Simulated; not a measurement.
Ga₂Pt under pressure

Level of theory: DFT PBEsol, scalar-relativistic, plane waves, PAW. Cutoff 420 eV, 12×12×12 k-points (Γ-centred), Fermi-Dirac smearing of 0.15 eV. No spin polarisation. Phonons by linear response, acoustic sum rule imposed.

Equilibrium structure at this level:
```cif
data_structure
_symmetry_space_group_name_H-M 'Fm-3m'
_symmetry_Int_Tables_number 225
_cell_length_a 5.9231
_cell_length_b 5.9231
_cell_length_c 5.9231
_cell_angle_alpha 90.000
_cell_angle_beta 90.000
_cell_angle_gamma 90.000
_cell_volume 207.80
loop_
_atom_site_label
_atom_site_type_symbol
_atom_site_symmetry_multiplicity
_atom_site_Wyckoff_symbol
_atom_site_fract_x
_atom_site_fract_y
_atom_site_fract_z
_atom_site_occupancy
Ga1 Ga 8 c 0.25000 0.75000 0.75000 1
Pt1 Pt 4 a 0.00000 0.00000 0.00000 1
```

In a metal, frequencies and elastic constants depend on the k mesh and the smearing, soft modes and shear constants most. Spin–orbit coupling is left out, which matters for heavy elements.

Problem. The cell is relaxed again at 2 and 6 GPa. How do volume, gap and optical modes at Γ (cm⁻¹, counted from the lowest optical one; a degenerate one stands once) change?

Solution.
```
          0 GPa  2 GPa  6 GPa
    V/V0  1.000  0.985  0.959
gap (eV)   0.00   0.00   0.00
  mode 1    166    172    184
  mode 4    170    175    185
```

Cost: 3 timed runs behind this (PBEsol phonon) took 59 to 61 s of wall time each, on one thread of Arm Neoverse V2. Launch command: `dft run input.yaml --threads 1 --pin off --max-ram 3072MiB --backend cpu --events-out ev --progress --plain --runs-dir out`. The hosts were shared, so the times are rough. The program was a development build.
